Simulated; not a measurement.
# CuPd under changes of volume

One of the cells (13.408 Å³/atom); the others are scaled copies at fixed shape and fractional positions:

```
CELL_PARAMETERS angstrom
1.35458 0.78207 4.21895
-1.35458 0.78207 4.21895
0.00000 -1.56413 4.21895
ATOMIC_POSITIONS crystal
Pd 0.50000 0.50000 0.50000
Cu 0.00000 0.00000 0.00000
```

The cell comes from a database or a generator and needn't be the stable form of this composition.

* Program: an electronic-structure code
* Functional: PBEsol
* Potentials or basis: built-in PAW
* Cutoff: 420 eV (not typed: the program's choice for these potentials)
* k mesh: 11 × 11 × 11
* Occupations: fermi-dirac, width 0.05 eV
* Spin: no spin polarisation

| volume (Å³/atom) | energy over the lowest point (meV/atom) | pressure (GPa) |
| --- | --- | --- |
| 12.604 | 11.88 | 8.0 |
| 12.872 | 2.38 | 3.5 |
| 13.140 | 0.00 | -0.5 |
| 13.408 | 3.90 | -4.0 |
| 13.676 | ? | ? |
| 13.945 | 27.61 | -9.8 |
| 14.213 | 46.15 | -12.2 |

Q: What does the run at 13.676 Å³/atom give?

A: Energy over the lowest point 13.33 meV/atom; pressure -7.1 GPa.

Worked out: A Birch-Murnaghan fit of order 3 (a polynomial in V^(-2/3)) to the other rows has its minimum at 13.10 Å³/atom with B0 = V·E''(V) = 186 GPa and B' = 5.2 at fixed shape and positions, which overstates the stiffness. It gives 13.30 meV/atom at 13.676 Å³/atom, against the run's 13.33, and -dE/dV = -7.1 GPa, against -7.1.

Energies are extrapolated to zero smearing.

Caveats: the PAW data sets come from PBE, with cores solved anew for the run's functional, which leaves a small shift of forces and pressure.

Run times: 7 timed runs behind this (PBEsol single point; inputs of 2 atoms) needed 3.8 to 6.8 s of wall time each (median 4.1 s), on one thread of Intel Xeon at 2.3 GHz. Launch command: `dft run input.yaml --threads 1 --pin off --max-ram 3584MiB --backend cpu --events-out ev --progress --plain --runs-dir out`. The hosts were shared, and the program was a development build.
